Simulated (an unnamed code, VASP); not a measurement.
One calculation of ZrN, two programs

INCAR

```
PREC = Accurate
ENCUT = 520
EDIFF = 1E-6
ISMEAR = -1
SIGMA = 0.05
LREAL = F
LASPH = T
NELM = 100
ALGO = Fast
ISIF = 2
LWAVE = F
LCHARG = F
LMAXMIX = 4
GGA = RE
NBANDS = 16
```

The input KPOINTS:

```
regular mesh
0
Gamma
  10 10 10
```

The input POSCAR:

```
ZrN
1.0
    0.0000000000      2.3000000000      2.3000000000
    2.3000000000      0.0000000000      2.3000000000
    2.3000000000      2.3000000000      0.0000000000
Zr N
1 1
Direct
    0.5000000000      0.5000000000      0.5000000000
    0.0000000000      0.0000000000      0.0000000000
```

KPOINTS_OPT

```
path GXWKGLUWLK,UX
15
line-mode
reciprocal
 0.0000000000  0.0000000000  0.0000000000  G
 0.5000000000  0.0000000000  0.5000000000  X

 0.5000000000  0.0000000000  0.5000000000  X
 0.5000000000  0.2500000000  0.7500000000  W

 0.5000000000  0.2500000000  0.7500000000  W
 0.3750000000  0.3750000000  0.7500000000  K

 0.3750000000  0.3750000000  0.7500000000  K
 0.0000000000  0.0000000000  0.0000000000  G

 0.0000000000  0.0000000000  0.0000000000  G
 0.5000000000  0.5000000000  0.5000000000  L

 0.5000000000  0.5000000000  0.5000000000  L
 0.6250000000  0.2500000000  0.6250000000  U

 0.6250000000  0.2500000000  0.6250000000  U
 0.5000000000  0.2500000000  0.7500000000  W

 0.5000000000  0.2500000000  0.7500000000  W
 0.5000000000  0.5000000000  0.5000000000  L

 0.5000000000  0.5000000000  0.5000000000  L
 0.3750000000  0.3750000000  0.7500000000  K

 0.6250000000  0.2500000000  0.6250000000  U
 0.5000000000  0.0000000000  0.5000000000  X
```

input.yaml

```yaml
crystal:
  lattice:
    - [0.0, 2.3, 2.3]
    - [2.3, 0.0, 2.3]
    - [2.3, 2.3, 0.0]
  atoms:
    - { symbol: Zr, position: [0.5, 0.5, 0.5] }
    - { symbol: "N", position: [0.0, 0.0, 0.0] }
hamiltonian:
  xc: revpbe
  pseudopotentials: { kind: paw }
kpoints:
  mp_grid: { grid: [10, 10, 10] }
  band_path:
    path:
      - [[0.0, 0.0, 0.0], [0.5, 0.0, 0.5], [0.5, 0.25, 0.75], [0.375, 0.375, 0.75], [0.0, 0.0, 0.0], [0.5, 0.5, 0.5], [0.625, 0.25, 0.625], [0.5, 0.25, 0.75], [0.5, 0.5, 0.5], [0.375, 0.375, 0.75]]
      - [[0.625, 0.25, 0.625], [0.5, 0.0, 0.5]]
    npoints: 14
scf:
  occupations: { method: fermi_dirac, width: 0.05 }
  n_extra_bands: 6
output:
  forces: true
  stress: true
  eigenvalues: true
  fatbands: false
```

Alike in both runs: task band structure; functional revPBE; k mesh 10 × 10 × 10; occupations fermi-dirac, width 0.05 eV; no spin polarisation.

|  | VASP | unnamed code |
| --- | --- | --- |
| version | VASP 6.6.1 | unnamed code |
| potentials or method | VASP PAW PBE potentials, release 64 (Zr_sv, N) | unnamed-code PAW |
| plane-wave cutoff (eV) | 520 | 420 |
| valence electrons in the cell | 17 | 17 |

```csv
,VASP,unnamed code,unnamed code less VASP
gap on the k mesh at the Fermi level (eV),none,none,-
pressure (GPa),2.1,1.9,-0.21
```

A gap of «none» marks a metal or a gap that the smearing closes. With one functional, cell and mesh, what is left measures potentials, basis and numerics.

Caveats: the PAW data sets were made with another functional, which shifts forces and pressure a little (VASP); the pressure holds a Pulay correction of +0.3 GPa for the finite cutoff (unnamed code); the PAW data sets come from PBE, with cores solved anew for the run's functional, which leaves a small shift of forces and pressure (unnamed code).

How long it took:

- unnamed code: 1.3 s of wall time on 2 threads of an Arm Neoverse V1, started by `dft run input.yaml --threads 2 --pin off --max-ram 5632MiB --backend cpu --events-out ev --progress --plain --runs-dir out`.

Each time is that of a single run on a host shared with other jobs, which can slow it. A run may also have computed things that aren't shown. The unnamed code was a development build. These times show the scale of the cost.
